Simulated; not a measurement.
**PbSe: what 6 defects on Pb sites do to their neighbours**

Host: PbSe (rock salt type, Fm-3m), a cell from the COD. Each run holds one defect in a supercell and relaxes the ions at the host's lattice; DFT with the program (plane waves and PAW, scalar-relativistic, PBE). Charged cells have a uniform background.

| defect | cell charge | atoms in the cell | neighbours in the host (Å) | after relaxing (Å) | change (%) | gap on the mesh (eV) |
| --- | --- | --- | --- | --- | --- | --- |
| vacancy | -2 | 53 | 6 Se at 3.06 | 3.08 | +0.8 | 0.4 |
| Li for Pb | -1 | 54 | 6 Se at 3.06 | ? | ? | ? |
| Mg for Pb | 0 | 54 | 6 Se at 3.06 | 2.85 | -6.9 | 0.4 |
| Cu for Pb | -1 | 54 | 6 Se at 3.06 | 2.81 | -8.1 | 0.4 |
| Cs for Pb | -1 | 54 | 6 Se at 3.06 | 3.26 | +6.7 | 0.5 |
| Ba for Pb | 0 | 54 | 6 Se at 3.06 | 3.15 | +3.0 | 0.4 |

Task: Estimate the withheld values for Li for Pb (-1).

Result: after relaxing (Å): 2.96; change (%): -3.4; gap on the mesh (eV): 0.4. The neighbours move outwards for vacancy (-2), Cs for Pb (-1) and Ba for Pb. They move inwards for Li for Pb (-1), Mg for Pb and Cu for Pb (-1). The widest shell is that of Cs for Pb (-1) (+6.7 %), the tightest that of Cu for Pb (-1) (-8.1 %). Over the substituted atoms the rank correlation of the mean distance with the covalent radius of the new atom is 0.70; the charge of the cells differs too.

A straight line through the other 4 rows, mean distance = 2.276 + 0.406 × covalent radius (rms miss 0.00 Å), gives 2.80 Å for covalent radius = 1.28, outside the range of the rows; the run gives 2.96 Å, 0.16 Å above it.

The perfect cells hold 54 atoms, so the defects feel their images. The atoms started on their sites, so minima off the site may be missed. Runs in which the defect rebuilt its surroundings (a neighbour moved by more than 0.75 Å, or the shell split) are left out, so the table shows the tamer cases.

Timing: 6 timed runs behind this (inputs of 53 to 54 atoms) took 2.3 to 5.2 min of wall time each (median 3.3 min), on 4 threads of various Arm Neoverse and Intel Xeon processors. Launch command: `dft run input.yaml --threads 4 --pin off --max-ram 10240MiB --backend cpu --events-out ev --progress --plain --runs-dir out`. The machines were shared with other jobs. The program was a development build.
